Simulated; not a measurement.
# BaZn2P2: band gap under strain

How does strain move the band edges of the published phase of BaZn2P2, and do the functionals agree on it? States: -5.0 % equal strain in all directions.

Code: an electronic-structure code. PAW datasets, plane waves. No spin polarisation and no zero-point or thermal motion.

### 1 The system as given

The unstrained cell was relaxed with r2SCAN; in each strained cell the atoms were relaxed again with r2SCAN. Names of k-points are those of the unstrained zone, where strain can split equivalent points. First state: -5.0 % equal strain in all directions.

It is tetragonal, I4/mmm (No. 139); a = 3.803 Å, c = 12.628 Å in the conventional setting, 18.27 Å³ an atom. Ba has 8 P at 3.19 Å; Zn has 4 P at 2.38 Å and 4 Zn at 2.69 Å; P has 4 Zn at 2.38 Å and 4 Ba at 3.19 Å.

Structure file:

```
CELL_PARAMETERS angstrom
-1.90160 1.90160 6.31398
1.90160 -1.90160 6.31398
1.90160 1.90160 -6.31398
ATOMIC_POSITIONS crystal
Ba 0.00000 0.00000 0.00000
Zn 0.75000 0.25000 0.50000
Zn 0.25000 0.75000 0.50000
P 0.36396 0.36396 0.00000
P 0.63604 0.63604 0.00000
```

From earlier runs on the unstrained cell: PBE -0.10 eV, r2SCAN 0.15 eV, HSE06 0.55 eV; a = 4.001 Å, c = 13.286 Å.

### 2 -5.0 % equal strain in all directions: PBE

Contents of input.yaml:

```yaml
crystal:
  lattice:
    - [-1.9015962934, 1.9015962934, 6.3139764774]
    - [1.9015962934, -1.9015962934, 6.3139764774]
    - [1.9015962934, 1.9015962934, -6.3139764774]
  atoms:
    - { symbol: Ba, position: [0.0, 0.0, 0.0] }
    - { symbol: Zn, position: [0.75, 0.25, 0.5] }
    - { symbol: Zn, position: [0.25, 0.75, 0.5] }
    - { symbol: P, position: [0.3639591296, 0.3639591296, 0.0] }
    - { symbol: P, position: [0.6360408704, 0.6360408704, 0.0] }
kpoints:
  mp_grid: { grid: [10, 10, 10] }
  band_path:
    path:
      - [0.0, 0.0, 0.0]
      - [0.0, 0.0, 0.5]
      - [0.25, 0.25, 0.25]
      - [0.0, 0.5, 0.0]
      - [0.5, 0.5, -0.5]
      - [0.2726762238, 0.7273237762, -0.2726762238]
      - [-0.2726762238, 0.2726762238, 0.2726762238]
      - [-0.0453524475, 0.0453524475, 0.5]
      - [0.5, 0.5, -0.0453524475]
      - [-0.014974, 0.014974, 0.0]
    npoints: 1
hamiltonian:
  xc: pbe
scf:
  occupations: { method: fermi_dirac, width: 0.02 }
  n_extra_bands: 5
output:
  forces: true
  stress: true
  eigenvalues: true
```

The run is started by

```
$ dft run input.yaml --threads 4 --pin off --max-ram 4608MiB --backend cpu --events-out ev --progress --plain --runs-dir out
```

Standard output:

```text
Warning: RAYON_NUM_THREADS=4 ignored (pool sized by the plan → 4); use --threads N
basis.fft_grid_basis auto: the FFT boxes are laid along the combinations [[1, 0, 1], [0, 1, 1], [0, 0, 1]] of the cell's own vectors, 3.803, 3.803 and 6.863 Å long. The dense box has 27×27×48 points. Along the cell's own vectors, as sized, it would have 48×48×48, 3.16 times as many. Of the 16 symmetry operations that the crystal satisfies within crystal.symmetry.tolerance (time reversal apart; of a slab, those that keep its plane) the dense box along the cell's own vectors carries 16, and the one as laid loses 12 of those. basis.fft_grid_basis: typed keeps the cell's own vectors: state it where this run's energies or levels are differenced outside the engine with another run's, or held beside a run that keeps those vectors.
scf.n_extra_bands = 5 over 22 filled bands (N_el = 44.0): the run solves 27 bands
Engine: dft, aarch64-unknown-linux-gnu
Pseudopotentials: kind: paw
Pseudopotential: Ba, paw, valence charge 10, recommended cutoff 420 eV (normal), Ba.paw
Pseudopotential: Zn, paw, valence charge 12, recommended cutoff 420 eV (normal), Zn.paw
Pseudopotential: P, paw, valence charge 5, recommended cutoff 420 eV (normal), P.paw
Functional definition: PBE
  parameter kappa = 0.804
  parameter beta = 0.06672455060314922
  exchange = pbe_x(kappa = kappa, mu = beta*pi^2/3)
  correlation = pbe_c(beta = beta)
Crystal: 5 atoms, lattice volume = 91.327 Å³
Basis set: ecut = 420 eV, 1825 PW (Γ), FFT grids on a1+a3, a2+a3, a3, exchange–correlation on 54×54×96 points (8 copies of the dense FFT grid, shifted against one another)
Bands: 27, of which v1, the nominal top of the filled ones, is band 22 counted from 1 (21 counted from 0)
Symmetry: 16 space group operations
Space group: I4/mmm (ITA 139), of the structure as read, at distance tolerance 4.5e-5 Å
k-points: 102 of 1000
Non-local potential: Ba, projectors of the file, l = 0: 3, l = 1: 2, l = 2: 2, l = 3: 2
Non-local potential: Zn, projectors of the file, l = 0: 2, l = 1: 2, l = 2: 3, l = 3: 1
Non-local potential: P, projectors of the file, l = 0: 2, l = 1: 2, l = 2: 2
PAW form: soft (Blöchl's): semilocal exchange-correlation on the pseudo side does not see the compensation charge
PAW one-centre angular grid: Ba, 194 points (default); XC on 64 Gauss nodes
PAW one-centre angular grid: Zn, 590 points (default); XC on 64 Gauss nodes
PAW one-centre angular grid: P, 110 points (default); XC on 64 Gauss nodes
Initial density: superposition of atomic densities (neutral atoms: chi_scale 0, normalization atom), corrected by the library's trained network
Initial wavefunctions: pseudopotential atomic-orbital guess
Functional: x = pbe(κ = 0.804, μ = 0.2195149727645171), c = pbe(β = 0.06672455060314922)
SCF iter   1: F=—  HF=-14101.788279 eV  |F-HF|=—  |Δ(HF+E_count)|=         —  Δρ=1.71e-3  dr2=5.00e-3  ethr=1.77e-3  ⟨swp⟩=9.6  Hψ=16214  notcnv=0
preconditioner: auto → Kerker (q_TF=auto, 2.416 Å⁻¹)  [metal: Δε(μ)=0.020 eV  Ē_g=10.338 eV  σ=0.020 eV  W_gap=0.24  n_scr=24 (ndim 8)  ℏωp=25.2 eV  f_vac=0.000  D(μ)=0.34/eV (n_scr^D=0)]
SCF iter   2: F=—  HF=-14101.786912 eV  |F-HF|=—  |Δ(HF+E_count)|=   1.37e-3  Δρ=1.04e-3  dr2=1.71e-3  ethr=1.14e-5  ⟨swp⟩=2.1  Hψ=5808  notcnv=0  defer=75
SCF iter   3: F=—  HF=-14101.786807 eV  |F-HF|=—  |Δ(HF+E_count)|=   1.05e-4  Δρ=4.45e-4  dr2=3.13e-4  ethr=3.89e-6  ⟨swp⟩=2.8  Hψ=4824  notcnv=0  defer=75
SCF iter   4: F=—  HF=-14101.786748 eV  |F-HF|=—  |Δ(HF+E_count)|=   5.88e-5  Δρ=3.38e-4  dr2=1.35e-4  ethr=7.11e-7  ⟨swp⟩=2.3  Hψ=4621  notcnv=0  defer=75
SCF iter   5: F=—  HF=-14101.786727 eV  |F-HF|=—  |Δ(HF+E_count)|=   2.06e-5  Δρ=1.61e-4  dr2=5.19e-5  ethr=3.08e-7  ⟨swp⟩=2.0  Hψ=3684  notcnv=0  defer=75
SCF iter   6: F=—  HF=-14101.786735 eV  |F-HF|=—  |Δ(HF+E_count)|=   7.89e-6  Δρ=3.17e-5  dr2=1.91e-6  ethr=1.18e-7  ⟨swp⟩=2.0  Hψ=3248  notcnv=0  defer=75
SCF iter   7: F=—  HF=-14101.786736 eV  |F-HF|=—  |Δ(HF+E_count)|=   4.05e-7  Δρ=1.08e-5  dr2=2.95e-7  ethr=4.34e-9  ⟨swp⟩=2.3  Hψ=4762  notcnv=0  defer=75
SCF iter   8: F=-14101.786735 eV  HF=-14101.786736 eV  |F-HF|=2.39e-8  |Δ(HF+E_count)|=   3.68e-9  Δρ=4.07e-6  dr2=3.69e-8  ethr=2.27e-10  ⟨swp⟩=8.8  Hψ=13197  notcnv=0
SCF 1 converged in 8 iterations: F = -14101.786735 eV  dr2 = 3.69e-8
NSCF: frozen V_eff on 10 k-points
SCF converged after 8 iterations
Free energy (F): -14101.786735 eV
Harris-Foulkes:  -14101.786736 eV  (|F-HF|=2.39e-8)
Internal energy: -14101.786298 eV  (E = F + TS)
E sigma→0 (E₀):  -14101.786517 eV
Entropy (-TS):   -0.000437 eV (-0.087 meV/atom)
Fermi energy:    11.358290 eV
--- Per-component energies (eV) ---
  E_band       = 134.285628
  E_kinetic    = 583.028546
  E_local      = -4391.827289  (includes V_loc(G=0)·N_el)
  E_nonlocal   = 1348.321855
  E_hartree    = 1900.157047
  E_xc         = -573.396931
  E_vxc        = -371.786425  (∫ρ·V_xc dr)
  E_paw        = -10014.316085  (= ΣΔE_a)
  E_vpaw       = -833.755424  (= ΣTr[D̂ρ^β])
  E_aug_tail   = -0.000719  (compensation charges beyond the density's cutoff)
  E_ewald      = -2953.752723
  E_smearing   = -0.000437  (= −TS)
  E_closure    = -0.000000  (closes the sum)
  Σ components = -14101.786735   (vs F -14101.786735, Δ=0.00e0)
--- Forces (eV/Å), atoms counted from 1 ---
  atom   1  Ba    -0.00000000    -0.00000000     0.00000000
  atom   2  Zn     0.00000000    -0.00000000     0.00000000
  atom   3  Zn     0.00000000    -0.00000000     0.00000000
  atom   4  P      0.00000000    -0.00000000     0.39324014
  atom   5  P     -0.00000000    -0.00000000    -0.39324014
  max |Σ_I F_I| component: 2.22e-16 eV/Å
--- Stress (GPa, compression-positive) ---
       14.464190       0.000000       0.000000
        0.000000      14.464190      -0.000000
        0.000000       0.000000      12.162036
  P = ⅓ Tr σ = 13.6968 GPa (136.968 kbar)
--- Band table (eV; the first three rows and the last of 102) ---
  k-point 0: bands = ["-16.3177", "-2.2140", "-1.2802", "-1.1998", "-1.1998", "1.1326", "3.1869", "3.2472", "3.3813", "3.3813", "3.8967", "3.9602", "3.9602", "4.0507", "4.2043", "4.5159", "6.0251", "8.5014", "8.5014", "11.3507", "11.3507", "11.4551", "11.5581", "12.6289", "14.0440", "14.2643", "14.4748"]
  k-point 1: bands = ["-16.2975", "-2.1303", "-1.6671", "-1.3009", "-0.7643", "1.0638", "3.2008", "3.3412", "3.3748", "3.4331", "3.6976", "3.9604", "4.0292", "4.1601", "4.1679", "4.4042", "6.2126", "7.9602", "8.3927", "10.5393", "10.5765", "11.3123", "12.5057", "13.5569", "14.3892", "14.5137", "14.8750"]
  k-point 2: bands = ["-16.2450", "-2.0030", "-1.9144", "-1.5523", "-0.2293", "0.9071", "3.1601", "3.4330", "3.5618", "3.5747", "3.5787", "3.9254", "3.9534", "4.0765", "4.1395", "4.3034", "6.4193", "7.1202", "8.0366", "9.6601", "9.7985", "10.9688", "13.9032", "14.0362", "14.3833", "15.0815", "15.2067"]
  k-point 101: bands = ["-16.3172", "-2.6418", "-1.1980", "-1.1980", "-0.0497", "0.3067", "3.1870", "3.3314", "3.3522", "3.3522", "3.4530", "3.9602", "3.9602", "4.0450", "4.2044", "4.5159", "7.9353", "8.5885", "8.8167", "8.8167", "10.8862", "10.8862", "11.1492", "12.4931", "14.4080", "14.5944", "15.9809"]
```

Run time: 5 s. Hardware: 4 threads of Arm Neoverse V2, shared host; peak memory 0.43 GiB.

At the PBE level the bands overlap by 0.40 eV: a metal or semimetal.

Near the gap, in eV above the top of the last filled band v; c is the band after it:

| point | v−1 | v | c | c+1 |
| --- | --- | --- | --- | --- |
| Γ | -0.20 | -0.10 | 0.01 | 1.08 |
| X | -3.05 | -2.72 | 1.15 | 1.70 |
| P | -3.57 | -2.87 | 2.11 | 2.27 |
| N | -1.61 | -1.00 | 0.98 | 2.18 |
| M | -0.67 | -0.67 | -0.40 | 0.94 |
| S | -1.38 | -0.81 | 0.51 | 2.09 |

### 3 -5.0 % equal strain in all directions: r2SCAN

input.yaml: that of step 2 with these lines changed.

```diff
@@ -27,3 +27,3 @@
 hamiltonian:
-  xc: pbe
+  xc: r2scan
 scf:
```

The run is started by

```
$ dft run input.yaml --threads 4 --pin off --max-ram 4608MiB --backend cpu --events-out ev --progress --plain --runs-dir out
```

Standard output, cut to the lines that bear on the results:

```text
Warning: RAYON_NUM_THREADS=4 ignored (pool sized by the plan → 4); use --threads N
[...]
scf.n_extra_bands = 5 over 22 filled bands (N_el = 44.0): the run solves 27 bands
[...]
[... 1 set-up line as earlier in the session ...]
Pseudopotential: Ba, paw, valence charge 10, recommended cutoff 500 eV (meta_gga), Ba.paw
Pseudopotential: Zn, paw, valence charge 12, recommended cutoff 500 eV (meta_gga), Zn.paw
Pseudopotential: P, paw, valence charge 5, recommended cutoff 500 eV (meta_gga), P.paw
Functional definition: r2SCAN
[...]
Crystal: 5 atoms, lattice volume = 91.327 Å³
Basis set: ecut = 500 eV, 2299 PW (Γ), FFT grids on a1+a3, a2+a3, a3, exchange–correlation on 120×120×216 points (64 copies of the dense FFT grid, shifted against one another)
Bands: 27, of which v1, the nominal top of the filled ones, is band 22 counted from 1 (21 counted from 0)
[... 1 set-up line as earlier in the session ...]
[...]
SCF iter   9: F=-14137.697986 eV  HF=-14137.697986 eV  |F-HF|=3.67e-10  |Δ(HF+E_count)|=   1.22e-9  Δρ=2.48e-6  dr2=8.49e-9  dr2_τ=1.63e-10  ethr=2.27e-10  ⟨swp⟩=11.1  Hψ=14304  notcnv=0
[...]
NSCF: frozen V_eff on 10 k-points
SCF converged after 9 iterations
Free energy (F): -14137.697986 eV
[...]
E sigma→0 (E₀):  -14137.697875 eV
Entropy (-TS):   -0.000220 eV (-0.044 meV/atom)
Fermi energy:    11.318303 eV
[...]
--- Forces (eV/Å), atoms counted from 1 ---
  atom   1  Ba    -0.00000000     0.00000000     0.00000000
  atom   2  Zn     0.00000000     0.00000000     0.00000000
  atom   3  Zn     0.00000000     0.00000000     0.00000000
  atom   4  P     -0.00000000    -0.00000000    -0.00337483
  atom   5  P      0.00000000     0.00000000     0.00337483
[...]
--- Stress (GPa, compression-positive) ---
       13.409911      -0.000000       0.000000
       -0.000000      13.409911       0.000000
        0.000000       0.000000      11.814323
  P = ⅓ Tr σ = 12.8780 GPa (128.780 kbar)
--- Band table (eV; the first three rows and the last of 102) ---
[... band rows left out ...]
[...]
```

It took 12 s on 4 threads of Arm Neoverse V2, shared host; peak memory 0.62 GiB.

With r2SCAN the last filled band overlaps the next by 0.18 eV, so there is no gap.

Stress along x, y, z: 13.41, 13.41, 11.81 GPa (compression positive).

### 4 -5.0 % equal strain in all directions: HSE06

input.yaml: that of step 3 with these lines changed.

```diff
@@ -12,3 +12,3 @@
 kpoints:
-  mp_grid: { grid: [10, 10, 10] }
+  mp_grid: { grid: [6, 6, 6] }
   band_path:
@@ -27,3 +27,3 @@
 hamiltonian:
-  xc: r2scan
+  xc: hse06
 scf:
@@ -35 +35,5 @@
   eigenvalues: true
+  write_density: true
+  write_potential: true
+  elf: true
+  volumetric_format: npy
```

The run is started by

```
$ dft run input.yaml --threads 4 --pin off --max-ram 4608MiB --backend cpu --events-out ev --progress --plain --runs-dir out
```

Standard output, cut to the lines that bear on the results:

```text
Warning: output.stress: scf.convergence.dr2_threshold = 1e-7 eV (the SCF's general default) is looser than the 5e-10 eV advised for a printed stress (1e-10 eV for each atom of the cell: 5). What an SCF threshold leaves in a stress goes as its square root, and in the free energy as the [...]
Warning: output.stress: scf.exx.energy_threshold = 1e-6 eV is looser than the 5e-8 eV advised for a stress under a hybrid functional (1e-8 eV for each atom of the cell: 5). Every SCF of the exchange loop can meet its threshold on dr2 while the loop round them stops early: no threshold on [...]
Warning: RAYON_NUM_THREADS=4 ignored (pool sized by the plan → 4); use --threads N
[...]
scf.n_extra_bands = 5 over 22 filled bands (N_el = 44.0): the run solves 27 bands
[...]
[... 4 set-up lines as earlier in the session ...]
Functional definition: HSE06
[...]
Crystal: 5 atoms, lattice volume = 91.327 Å³
[...]
hybrid outer 3: dexx = +7.278e-10 eV, tail = 3.08e-10 eV, Δε = 1.27e-4 eV (about 2.04e-5 eV left of the loop's levels), ΔF = 6.25e-5 eV/Å (tail 7.35e-5)
NSCF: frozen V_eff on 10 k-points
hybrid SCF converged: 3 outer / 18 inner (+10 warm-up), last move |dexx| = 7.28e-10 eV, tail = 3.08e-10 eV
Stability not checked: this state was not tested for a lower state beside it, because the functional holds exact exchange (a hybrid, or Hartree-Fock), whose exchange loop this test does not read (fock_operator; see scf.lower_state_search)
Free energy (F): -14107.790825 eV
Frozen-core exchange: fock
[...]
E sigma→0 (E₀):  -14107.790806 eV
Entropy (-TS):   -0.000038 eV (-0.008 meV/atom)
Fermi energy:    11.300002 eV
[...]
--- Forces (eV/Å), atoms counted from 1 ---
  atom   1  Ba     0.00000000     0.00000000     0.00000000
  atom   2  Zn     0.00000000     0.00000000     0.00000000
  atom   3  Zn     0.00000000    -0.00000000     0.00000000
  atom   4  P      0.00000000    -0.00000000     0.28036306
  atom   5  P      0.00000000    -0.00000000    -0.28036306
[...]
--- Stress (GPa, compression-positive) ---
       14.457263       0.000000       0.000000
        0.000000      14.457263       0.000000
        0.000000       0.000000      12.456022
  P = ⅓ Tr σ = 13.7902 GPa (137.902 kbar)
--- Band table (eV; the first three rows and the last of 30) ---
[... band rows left out ...]
[...]
```

Wall time 4.5 min (4 threads of Arm Neoverse V2, shared host); peak memory 3.1 GiB.

HSE06 gives an indirect gap of 0.16 eV, from Γ to M; the least direct gap is 0.45 eV.

### 5 What strain did

Least gap in eV (negative: overlap), with the change from the unstrained cell in brackets:

```
                                state  volume change (%)            PBE         r2SCAN         HSE06
-5.0 % equal strain in all directions              -14.1  -0.40 (-0.30)  -0.18 (-0.33)  0.16 (-0.39)
```

**Reading.** The HSE06 gap moves by -0.388 eV under -5.0 % equal strain in all directions. PBE and HSE06 differ by 0.65 eV on the unstrained gap, and by at most 0.09 eV on its change. Under -5.0 % equal strain in all directions PBE gives no gap, or under 0.02 eV, while HSE06 has one. Spin-orbit coupling is left out of the table, though the cell holds Ba (Z = 56).
